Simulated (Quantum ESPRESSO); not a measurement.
YSb:

```
CELL_PARAMETERS angstrom
0.00000 3.09500 3.09500
3.09500 0.00000 3.09500
3.09500 3.09500 0.00000
ATOMIC_POSITIONS crystal
Sb 0.00000 0.00000 0.00000
Y 0.50000 0.50000 0.50000
```

Base run:

```yaml
Program: Quantum ESPRESSO 7.5
Functional: PBEsol
Potentials_or_basis: GBRV 1.5 PBEsol
Cutoff: 612 eV
Density_cutoff: 4898 eV
k_mesh: 8 × 8 × 8
Occupations: fermi-dirac, width 0.05 eV
Spin: no spin polarisation
```

Its results: band gap on the k mesh none (metal or under the smearing width); pressure -2.3 GPa.

Question: The run is repeated on the same cell with these changes: functional from PBEsol to LDA; potentials or basis from GBRV 1.5 PBEsol to GBRV 1.5 LDA. What comes out?

Answer: Band gap on the k mesh none (metal or under the smearing width); pressure -4.0 GPa.

Not every run made on this cell is shown here.

Wall time of the runs with 2 atoms in the input: PBEsol single point, 18 s; LDA band structure, 42 s. They ran on 2 MPI ranks of Arm Neoverse V2. The times give a sense of scale, and aren't a controlled comparison. The hosts were shared with other jobs, which can slow a run.
